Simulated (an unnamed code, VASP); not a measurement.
## Si54BC54 (start site: B_i (void)) in two plane-wave programs

Wanted: the spread between two codes on one cell, functional and k mesh. The cell is taken from a series of runs on this material, whose earlier steps may have relaxed, scaled, displaced or heated it; both programs get it as it stands.

Main program and level: unnamed code; plane waves, with VASP 6.6.1 beside it; r2SCAN.

## (1) Starting point

The cell holds 109 atoms: 54 Si, 54 C and 1 B. Cell: a = 9.236 Å, b = 9.236 Å, c = 15.108 Å, α = 90.0°, β = 90.0°, γ = 120.0°. It derives from SiC (SiC (P6_3mc)). Nearest the centre at fractional (0.111, 0.222, 0.437): B109 at 0.49 Å, C80 at 1.91 Å, C56 at 1.93 Å, Si29 at 1.96 Å, Si5 at 1.96 Å, C62 at 1.97 Å, Si11 at 1.97 Å, C59 at 2.43 Å. The cell carries charge −1.

## (2) VASP: single point, r2SCAN

A single point takes one fixed geometry, so differences don't come from the geometry; what else differs is listed under the comparison.

Lines of VASP's logs that name or quote its potential files are left out.

Contents of INCAR:

```
SYSTEM = Si54BC54
PREC = Accurate
ENCUT = 580
EDIFF = 1E-06
NELM = 120
ISMEAR = -1
SIGMA = 0.01
LREAL = Auto
ALGO = Normal
METAGGA = R2SCAN
LASPH = .TRUE.
NELECT = 436
NBANDS = 296
LORBIT = 11
LWAVE = .FALSE.
LCHARG = .FALSE.
ISIF = 2
ISYM = 0
GGA_COMPAT = .FALSE.
EFERMI = MIDGAP
LMIXTAU = .TRUE.
KPAR = 4
```

Contents of POSCAR:

```
Si54BC54
1.0
    9.2359949282      0.0000000000      0.0000000000
   -4.6179974641      7.9986062370      0.0000000000
    0.0000000000      0.0000000000     15.1078644027
Si C B
54 54 1
Direct
    0.1127421670      0.2214254892      0.8341404591
    0.2266369484      0.1042408257      0.3271188161
    0.2230192088      0.1105166592      0.6685664899
    0.1112689489      0.2216693118      0.1654035682
    0.0030524568      0.0100906941      0.5022252365
[... 2 atom lines left out ...]
    0.2258577696      0.4582463902      0.3274269940
    0.2232677082      0.4457731249      0.6692190789
[... 1 atom line left out ...]
    0.0038477093      0.3283767957      0.5025075937
[... 2 atom lines left out ...]
    0.2192265724      0.7788618193      0.3324811246
[... 2 atom lines left out ...]
    0.9988621061      0.6667382914      0.5014195692
[... 2 atom lines left out ...]
    0.5527404305      0.1124336070      0.3325456375
[... 2 atom lines left out ...]
    0.3326683409      0.0001405210      0.5018149179
[... 2 atom lines left out ...]
    0.5574575509      0.4451130825      0.3306736126
[... 2 atom lines left out ...]
    0.3228076821      0.3294427455      0.5023509642
[... 2 atom lines left out ...]
    0.5534616504      0.7782857718      0.3329257789
[... 2 atom lines left out ...]
    0.3325214346      0.6675495518      0.5018541340
[... 2 atom lines left out ...]
    0.8737120240      0.1058482123      0.3274075998
    0.8875208305      0.1101523198      0.6692735498
[... 1 atom line left out ...]
    0.6647160200      0.9997191250      0.5018937099
[... 2 atom lines left out ...]
    0.8847371287      0.4472732952      0.3311606631
[... 2 atom lines left out ...]
    0.6660776772      0.3338954002      0.5013997998
[... 2 atom lines left out ...]
    0.8867106981      0.7740415168      0.3308185882
[... 2 atom lines left out ...]
    0.6657231551      0.6667260901      0.5010959700
[... 2 atom lines left out ...]
    0.0018355882      0.0108817053      0.3749662078
    0.1117727290      0.2219882952      0.7094832046
    0.2219203782      0.1112316164      0.2063443462
    0.2235770421      0.1090539861      0.5449487015
[... 2 atom lines left out ...]
    0.0020688284      0.3295709498      0.3750649063
[... 1 atom line left out ...]
    0.2220866780      0.4452798391      0.2063661386
    0.2238722789      0.4498191104      0.5458966297
[... 2 atom lines left out ...]
    0.9987306254      0.6670945261      0.3757213841
[... 5 atom lines left out ...]
    0.3320533131      0.9992874814      0.3760264901
[... 2 atom lines left out ...]
    0.5548705507      0.1110707168      0.5426932505
[... 2 atom lines left out ...]
    0.3196503139      0.3289461848      0.3751506932
[... 1 atom line left out ...]
    0.5547518496      0.4447963491      0.2076166645
    0.5522568654      0.4427475991      0.5419335690
[... 2 atom lines left out ...]
    0.3318792239      0.6700038008      0.3755441714
[... 5 atom lines left out ...]
    0.6616834307      0.9998328135      0.3756055327
[... 1 atom line left out ...]
    0.8877581477      0.1109693672      0.2063112588
    0.8822657123      0.1082417201      0.5460214689
[... 2 atom lines left out ...]
    0.6642247359      0.3327615437      0.3757034942
[... 2 atom lines left out ...]
    0.8894233678      0.4435617897      0.5421433997
[... 2 atom lines left out ...]
    0.6635621486      0.6679051262      0.3754463757
[... 1 atom line left out ...]
    0.8883103411      0.7784267096      0.2076847493
    0.8897991513      0.7803617657      0.5419120565
[... 1 atom line left out ...]
    0.1082898079      0.2237017972      0.4046191280
```

Contents of KPOINTS:

```
Points of the shifted mesh
8
Reciprocal
 0.2500000000  0.2500000000  0.2500000000 1
 0.2500000000  0.2500000000  0.7500000000 1
 0.2500000000  0.7500000000  0.2500000000 1
 0.2500000000  0.7500000000  0.7500000000 1
 0.7500000000  0.2500000000  0.2500000000 1
 0.7500000000  0.2500000000  0.7500000000 1
 0.7500000000  0.7500000000  0.2500000000 1
 0.7500000000  0.7500000000  0.7500000000 1
```

Potentials, in the order of the species: Si, C and B (PBE family, release 64).

The run is started by

```bash
$ mpirun -np 8 vasp_std
```

Numbers of over 12 decimals in the logs are rounded to 6 here.

The program printed:

```text
[banner, memory and clock lines left out]
running    8 mpi-ranks, on    1 nodes
[...]
|                                                                             |
|           W    W    AA    RRRRR   N    N  II  N    N   GGGG   !!!           |
|           W    W   A  A   R    R  NN   N  II  NN   N  G    G  !!!           |
|           W    W  A    A  R    R  N N  N  II  N N  N  G       !!!           |
|           W WW W  AAAAAA  RRRRR   N  N N  II  N  N N  G  GGG   !            |
|           WW  WW  A    A  R   R   N   NN  II  N   NN  G    G                |
|           W    W  A    A  R    R  N    N  II  N    N   GGGG   !!!           |
|                                                                             |
|     For optimal performance we recommend to set                             |
|       NCORE = 2 up to number-of-cores-per-socket                            |
|     NCORE specifies how many cores store one orbital (NPAR=cpu/NCORE).      |
|     This setting can greatly improve the performance of VASP for DFT.       |
[...]
DAV:   5    -0.119632956375E+04   -0.10766E+00   -0.10745E+00  5736   0.166E+00BRMIX: very serious problems
 the old and the new charge density differ
 old charge density:   435.00000 new  436.00000
BRMIX: very serious problems
 the old and the new charge density differ
 old charge density:   435.00000 new  436.00000
BRMIX: very serious problems
 the old and the new charge density differ
 old charge density:   435.00000 new  436.00000
BRMIX: very serious problems
 the old and the new charge density differ
 old charge density:   435.00000 new  436.00000
    0.676E+01
DAV:   6    -0.109273408470E+04    0.10360E+03   -0.29682E+02  5440   0.234E+01    0.377E+01
DAV:   7    -0.103276787135E+04    0.59966E+02   -0.20395E+01  5728   0.806E+00    0.150E+01
DAV:   8    -0.108689727311E+04   -0.54129E+02   -0.14455E+01  4928   0.771E+00    0.107E+01
DAV:   9    -0.105895916038E+04    0.27938E+02   -0.41362E+00  5024   0.432E+00    0.500E+00
[...]
DAV:  25    -0.103370200309E+04    0.21694E-05   -0.86561E-06  5592   0.537E-03    0.127E-02
DAV:  26    -0.103370200445E+04   -0.13620E-05   -0.22038E-06  3264   0.390E-03    0.973E-03
DAV:  27    -0.103370200399E+04    0.46837E-06   -0.63527E-07  2752   0.174E-03
   1 F= -.10337020E+04 E0= -.10337020E+04  d E =-.237764E-04
```

Parts of OUTCAR (step 2):

```text
  FREE ENERGIE OF THE ION-ELECTRON SYSTEM (eV)
  ---------------------------------------------------
  free  energy   TOTEN  =     -1033.7020039855 eV

  energy  without entropy=    -1033.7019802090  energy(sigma->0) =    -1033.70199210
```

The cell is charged against a uniform background. The gap is read on the k-mesh alone, so it is an upper bound where the band edges lie off the mesh. The PAW data sets were made with PBE, which is usual practice but a small mismatch for other functionals.

## (3) the unnamed code: single point, r2SCAN

The unnamed code runs on its PAW soft_1 files.

The same cell, functional, mesh and smearing now go to the unnamed code.

Contents of input.yaml:

```yaml
crystal:
  checkpoint: "../qm1.relax.run"
  host: checkpoint
total_charge: -1
basis:
  ecutwfc: 500
  xc_grid: 2
hamiltonian:
  xc: r2scan
  pseudopotentials: { kind: paw, paw: { folder: soft_1 } }
kpoints:
  mp_grid: { grid: [2, 2, 2], shift: [0.5, 0.5, 0.5] }
scf:
  occupations: { method: fermi_dirac, width: 0.01 }
  max_iter: 80
output:
  forces: true
  eigenvalues: true
  charged_corrections:
    epsilon: [7.09, 7.09, 7.35]
    static_epsilon: [10.43, 10.43, 10.95]
    defect_position: [0.111111, 0.222222, 0.437048]
  eigenstates: { localisation: true }
  populations: true
  band_densities: [{ bands: [v1, v1] }, { bands: [c1, c1] }]
  write_density: true
  write_potential: true
  volumetric_format: npy
  elf: true
checkpoint:
  read: "../qm1.relax.run"
  write: "../qm1.point.run"
  compress: false
  write_wavefunctions: false
  write_every: 100000
```

The run is started by

```bash
$ dft run input.yaml --threads 4 --pin off --max-ram 15073MiB --backend cpu --events-out ev --progress --plain --runs-dir out
```

The program printed:

```text
crystal.checkpoint: the structure is that of <dir>, a `relax` run, at its step 8: its result, under r2scan at a charge of -1 e; 109 atoms read, 0 with a starting moment; crystal.structure_sha256 for this input is
Engine: dft, aarch64-unknown-linux-gnu
Pseudopotentials: kind: paw
Pseudopotential: Si, paw, valence charge 4, recommended cutoff 500 eV (meta_gga), soft_1/Si.paw
Pseudopotential: C, paw, valence charge 4, recommended cutoff 500 eV (meta_gga), soft_1/C.paw
Pseudopotential: B, paw, valence charge 3, recommended cutoff 500 eV (meta_gga), soft_1/B.paw
Functional definition: r2SCAN
  parameter k0 = 0.174
  parameter k1 = 0.065
  parameter a1 = 4.9479
  exchange = r2scan_x(k0 = k0, k1 = k1, a1 = a1)
  correlation = r2scan_c
Crystal: 109 atoms, lattice volume = 1116.095 Å³
Basis set: ecut = 500 eV, 28399 PW (Γ), exchange–correlation on 144×144×240 points (8 copies of the dense FFT grid, shifted against one another)
Bands: 327, of which v1, the nominal top of the filled ones, is band 218 counted from 1 (217 counted from 0)
Symmetry: 1 space group operations
Space group: P1 (ITA 1), of the structure as read, at distance tolerance 1.0e-4 Å
k-points: 4 of 8 (time reversal used)
Non-local potential: Si, projectors of the file, l = 0: 2, l = 1: 2, l = 2: 1
Non-local potential: C, projectors of the file, l = 0: 2, l = 1: 2, l = 2: 1
Non-local potential: B, projectors of the file, l = 0: 2, l = 1: 2, l = 2: 1
PAW form: soft (Blöchl's): semilocal exchange-correlation on the pseudo side does not see the compensation charge
PAW frozen core: Si, regenerated for the run's functional (the file was generated under x = pbe(κ = 0.804, μ = 0.219515), c = pbe(β = 0.066725))
PAW frozen core: C, regenerated for the run's functional (the file was generated under x = pbe(κ = 0.804, μ = 0.219515), c = pbe(β = 0.066725))
PAW frozen core: B, regenerated for the run's functional (the file was generated under x = pbe(κ = 0.804, μ = 0.219515), c = pbe(β = 0.066725))
PAW one-centre angular grid: Si, 302 points (default); XC on 160 Gauss nodes
PAW one-centre angular grid: C, 302 points (default); XC on 219 of its mesh's 2255 points in the sphere
PAW one-centre angular grid: B, 302 points (default); XC on 223 of its mesh's 2233 points in the sphere
Initial density: read from a saved state, or passed on in memory by an earlier SCF of this step, an earlier step, the calling program or the single point that the run made first
Initial wavefunctions: pseudopotential atomic-orbital guess — the wavefunctions supplied were not used: k-point sampling differs
Functional: x = r2scan, c = r2scan; τ floored in thin density (d = 2e-4 eV/Å³)
iter 1 solved again at ethr=2.65e-5 eV; its pass at ethr=3.10e-3 eV (dr2=1.15e-1 eV) is discarded
SCF iter   1: F=—  HF=-48269.630615 eV  |F-HF|=—  |Δ(HF+E_count)|=         —  Δρ=3.04e-3  dr2=1.14e-1  dr2_τ=4.36e-3  ethr=2.65e-5  ⟨swp⟩=8.2  Hψ=9637  notcnv=0
preconditioner: auto → Resta (q_TF=auto, 2.333 Å⁻¹)  ε∞=4.3  [insulator: Δε(μ)=0.193 eV  Ē_g=12.775 eV  σ=0.010 eV  W_gap=1.00  n_scr=244 (ndim 8)  ℏωp=23.2 eV  f_vac=0.000  D(μ)=0.01/eV (n_scr^D=0)  ε∞_Penn≈4.3]
SCF iter   2: F=—  HF=-48269.623271 eV  |F-HF|=—  |Δ(HF+E_count)|=   7.34e-3  Δρ=1.68e-3  dr2=2.58e-2  dr2_τ=5.64e-4  ethr=2.61e-5  ⟨swp⟩=5.8  Hψ=2824  notcnv=0
SCF iter   3: F=—  HF=-48269.626587 eV  |F-HF|=—  |Δ(HF+E_count)|=   3.32e-3  Δρ=4.21e-4  dr2=2.50e-3  dr2_τ=8.92e-5  ethr=5.92e-6  ⟨swp⟩=5.0  Hψ=2756  notcnv=0
SCF iter   4: F=—  HF=-48269.627022 eV  |F-HF|=—  |Δ(HF+E_count)|=   4.35e-4  Δρ=8.63e-5  dr2=2.57e-4  dr2_τ=7.80e-6  ethr=5.72e-7  ⟨swp⟩=3.0  Hψ=2180  notcnv=0
SCF iter   5: F=—  HF=-48269.626990 eV  |F-HF|=—  |Δ(HF+E_count)|=   3.20e-5  Δρ=3.27e-5  dr2=1.10e-5  dr2_τ=5.35e-7  ethr=5.90e-8  ⟨swp⟩=2.2  Hψ=1624  notcnv=0
SCF iter   6: F=—  HF=-48269.626539 eV  |F-HF|=—  |Δ(HF+E_count)|=   4.51e-4  Δρ=6.66e-6  dr2=1.21e-6  dr2_τ=3.69e-8  ethr=2.52e-9  ⟨swp⟩=2.0  Hψ=2096  notcnv=0
SCF iter   7: F=—  HF=-48269.626539 eV  |F-HF|=—  |Δ(HF+E_count)|=   7.01e-8  Δρ=2.04e-6  dr2=1.49e-7  dr2_τ=2.97e-9  ethr=2.78e-10  ⟨swp⟩=2.8  Hψ=2053  notcnv=0
SCF iter   8: F=-48269.626539 eV  HF=-48269.626539 eV  |F-HF|=3.93e-10  |Δ(HF+E_count)|=   2.52e-9  Δρ=5.80e-7  dr2=4.17e-9  dr2_τ=2.23e-10  ethr=2.29e-11  ⟨swp⟩=12.8  Hψ=8382  notcnv=0
SCF 1 converged in 8 iterations: F = -48269.626539 eV  dr2 = 4.17e-9
  greatest PAW one-centre occupation: 0.665 electrons in one spin orbital (limit 2), on the C atom at site 9 (counted from 0), in its partial waves of l = 0
SCF converged after 8 iterations
Free energy (F): -48269.626539 eV
Harris-Foulkes:  -48269.626539 eV  (|F-HF|=3.93e-10)
Internal energy: -48269.626516 eV  (E = F + TS)
E sigma→0 (E₀):  -48269.626528 eV
Entropy (-TS):   -0.000023 eV (-0.000 meV/atom)
Fermi energy:    12.168824 eV
--- Per-component energies (eV) ---
[...]
k-point 3: bands = [... 214 lower, 9.2029, 9.4212, 10.5449, 11.9450, 12.3125, 12.5966, 12.6595, 12.8578, ... 105 higher]
--- Löwdin populations: 109 sites ---
  site symbol       q [e]
     0     Si      2.9401
     1     Si      2.8696
     2     Si      2.9508
     3     Si      2.9548
     4     Si      2.9212
     5     Si      2.9567
     6      C      4.9917
     7      C      4.8765
     8      C      4.9820
     9      C      4.9831
    10      C      4.9839
    11      C      4.9814
    12     Si      2.9367
    13     Si      2.8742
    14     Si      2.9501
    15     Si      2.9643
    16     Si      2.9198
    17     Si      2.9549
    18      C      4.9914
    19      C      4.8701
    20      C      4.9783
    21      C      4.9850
    22      C      4.9869
    23      C      4.9831
[...]
101     Si      2.9580
   102      C      4.9924
   103      C      4.9698
   104      C      4.9778
   105      C      4.9751
   106      C      4.9870
   107      C      4.9830
   108      B      3.2541
  spilling = 0.010998 (of n_electrons = 436.000000)
--- Band densities, each state counted as filled ---
  window                                       electrons  max residual (eV)  cut levels
  bands: [v1, v1]                               2.000000             2.9e-9           0
  bands: [c1, c1]                               2.000000             2.7e-4           0
```

It took 3.6 min on 4 threads of Arm Neoverse V2, shared host; peak memory 8.1 GiB.

In the SCF lines HF is the Harris–Foulkes energy and dr2 the Hartree energy of the density residual, in eV; the loop may stop once dr2 is under the threshold and the program's other checks hold. Hψ counts applications of the Hamiltonian.

## (4) Comparison

Known differences besides the potentials themselves: VASP keeps PBE cores, the unnamed code makes them for the functional; the cutoff is 500 eV in the unnamed code and 580 eV in VASP (PREC = Accurate, projectors in real space). Total energies have different zeros and are not compared.

The two programs side by side:

```
              quantity  unnamed  VASP  difference
gap on the k mesh (eV)   0.172  0.171      +0.001
```

Forces on 10 of the 109 atoms, those with the largest forces and the largest differences (eV/Å; atoms numbered as in POSCAR):

```
atom        unnamed x, y, z           VASP x, y, z
 Si2   -0.295, 0.199, 0.211   -0.301, 0.201, 0.213
 Si4   -0.173, 0.111, 0.133   -0.172, 0.112, 0.134
Si26   -0.212, 0.421, 0.196   -0.207, 0.424, 0.191
Si28   -0.274, 0.079, 0.206   -0.272, 0.080, 0.201
Si50  -0.505, -0.013, 0.149  -0.503, -0.015, 0.142
Si52   -0.198, 0.225, 0.220   -0.195, 0.224, 0.217
 C56    0.154, 0.031, 0.073    0.153, 0.012, 0.074
 C62   0.158, -0.079, 0.024   0.140, -0.071, 0.023
 C80   0.122, -0.056, 0.051   0.140, -0.047, 0.052
C104  0.281, -0.143, -0.160  0.276, -0.140, -0.153
```

The forces differ by 3.0 meV/Å r.m.s., which is 3.5 % of the r.m.s. force of 0.088 eV/Å (both taken over all components). A gap on the mesh is an upper bound, since the band edges may lie between its points. The cell carries a charge of -1 e against a uniform background, so its pressure also hangs on how the neutralising background is counted, and in a defect's cell a gap may be the spacing between its levels.

## (5) Summary of results

```
r.m.s. force difference (single point, r2SCAN) : 3.0 meV/Å
```

What this shows: The r.m.s. force difference is 3.0 meV/Å (single point, r2SCAN), within the 12 meV/Å picked in this series as the mark of a large difference. How closely two codes agree says nothing of how well the functional describes the real material.

[Lines on the potential files, build, host, timing and source positions are cut from VASP's logs without a mark.]

[Logs are printed without paths, hosts, clocks, repeated set-up lines and the standing remarks that a program may print on its own settings, such as how far it seeks lower states.]

[Hosts, paths, dates, database ids (printed as entryN), source tags and the programs' standing remarks are cut or masked in the printed files.]

[VASP runs that did not converge can be left out without a line of their own.]
